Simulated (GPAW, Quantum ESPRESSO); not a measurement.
**TaF3: programs and potentials compared**

```
Ta F
1.0
     3.90120    0.00000    0.00000
     0.00000    3.90120    0.00000
     0.00000    0.00000    3.90120
Ta F
1 3
Direct
  0.00000 0.00000 0.00000
  0.00000 0.00000 0.50000
  0.00000 0.50000 0.00000
  0.50000 0.00000 0.00000
```

Alike in all runs: task band structure; functional PBEsol; k mesh 7 × 7 × 7; occupations fermi-dirac, width 0.05 eV; no spin polarisation; no spin-orbit coupling. Pressure is positive in compression and, in plane waves, holds the error of the finite cutoff.

```tsv
program and potentials	plane-wave cutoff (eV)	notes	pressure (GPa)
Quantum ESPRESSO, GBRV 1.5 PBEsol	762	-	20.79
GPAW, PAW data sets generated for this functional	800	-	19.27
Quantum ESPRESSO, PseudoDojo 0.4.1 SR PBE standard	1143	potentials made for PBE	20.10
```

The pressure spans 19.27 (GPAW, PAW data sets generated for this functional) to 20.79 GPa (Quantum ESPRESSO, GBRV 1.5 PBEsol). The cell lies far from this level's equilibrium.

Differences between rows come from potentials, basis sets and numerical settings, since the functional is the same but for its coding. Runs on potential files found faulty are left out.

Wall times with 4 atoms in the input: PBEsol band structure in Quantum ESPRESSO (2 runs), 40 to 70 s each on 2 MPI ranks. They ran on Arm Neoverse V2. The hosts were shared, so the times are rough. Quantum ESPRESSO was version 7.5.
